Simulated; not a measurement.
Equation of state of LaGa₂ from a dense series

```yaml
crystal:
  lattice:
    - [4.30920, 0.00000, 0.00000]
    - [-2.15460, 3.73188, 0.00000]
    - [0.00000, 0.00000, 4.42510]
  atoms:
    - { symbol: La, position: [0.00000, 0.00000, 0.00000] }
    - { symbol: Ga, position: [0.66667, 0.33333, 0.50000] }
    - { symbol: Ga, position: [0.33333, 0.66667, 0.50000] }
```

Atom numbers follow the list: La1, Ga2, Ga3.

The structure is an experimental refinement, used without relaxation.

No spin–orbit coupling, which matters for the heavy atoms here.

Theory: DFT, PBEsol, all-electron LAPW, scalar-relativistic.

Sampling and basis: a Γ-centred 11×11×9 k mesh, Fermi–Dirac smearing of 0.05 eV, basis error target 0.5 meV/atom, no spin polarisation.

The cell is scaled evenly. Fractional coordinates are held (clamped ions).

```json
{"V (Å³/atom)": "22.297", "P (GPa)": "2.91"}
{"V (Å³/atom)": "22.772", "P (GPa)": "1.14"}
{"V (Å³/atom)": "23.246", "P (GPa)": "-0.45"}
{"V (Å³/atom)": "23.483", "P (GPa)": "-1.18"}
{"V (Å³/atom)": "23.721", "P (GPa)": "-1.87"}
{"V (Å³/atom)": "23.958", "P (GPa)": "-2.53"}
{"V (Å³/atom)": "24.195", "P (GPa)": "-3.15"}
{"V (Å³/atom)": "25.144", "P (GPa)": "-5.29"}
```

(1) Fit a third-order Birch–Murnaghan curve to the pressures.

(2) Predict the pressure at the withheld volume, 24.669 Å³/atom.

## Answers

(1) P = (3B0/2)(y^(7/2) − y^(5/2))[1 + (3/4)(B0′ − 4)(y − 1)] with y = (V0/V)^(2/3) fits within 0.01 GPa for V0 = 23.106 Å³/atom, B0 = 75.6 GPa and B0′ = 4.46.

(2) There y = 0.9573, so the fit gives -4.28 GPa; the run gave -4.28 GPa.

Time and hardware: 9 timed runs behind this (inputs of 3 atoms) took 87 s to 2.8 min of wall time each (median 2.4 min), on one thread of Arm Neoverse V1 or Intel Xeon at 2.5 GHz (Skylake/Cascade Lake). Launch command: `dft run input.yaml --threads 1 --pin off --max-ram 4096MiB --backend cpu --events-out ev --progress --plain --runs-dir out`. The hosts were shared, and the program was a development build.
